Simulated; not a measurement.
Input and command of a plane-wave DFT calculation:

```yaml
crystal:
  lattice:
    - [-2.1, 2.1, 4.0]
    - [2.1, -2.1, 4.0]
    - [2.1, 2.1, -4.0]
  atoms:
    - { symbol: Mo, position: [0.258, 0.258, 0.0] }
    - { symbol: Mo, position: [0.008, 0.508, 0.5] }
    - { symbol: Mo, position: [0.492, 0.992, 0.5] }
    - { symbol: Mo, position: [0.742, 0.742, 0.0] }
    - { symbol: "N", position: [0.0, 0.0, 0.0] }
    - { symbol: "N", position: [0.75, 0.25, 0.5] }
basis:
  ecutwfc: 500
kpoints:
  mp_grid: { grid: [12, 12, 12] }
hamiltonian:
  xc: r2scan
scf:
  occupations: { method: gaussian, width: 0.1 }
output:
  forces: true
  stress: true
  eigenvalues: true
  write_density: true
  write_potential: true
  elf: true
  volumetric_format: npy
relax:
  adjacent_minimum: "off"
  f_tol: 0.005
  max_steps: 80
  cell: { stress_tol: 0.05 }
```

```bash
dft run input.yaml --threads 1 --pin off --max-ram 2560MiB --backend cpu --events-out ev --progress --plain --runs-dir out
```

Processor: Intel(R) Xeon(R) Platinum 8488C (Sapphire Rapids), 1 thread, on a host shared with other jobs.

Task: Estimate time, memory and problem size.

Result: About 4.5 min on 1 thread of Intel(R) Xeon(R) Platinum 8488C (Sapphire Rapids), on a shared host, peak memory 1 GiB. It solves 40 bands at 163 k points (the mesh reduced by the symmetry that the task leaves, which can be less than the crystal's) with about 1791 plane waves (on the last cell), in 48 SCF iterations over 7 ionic steps.
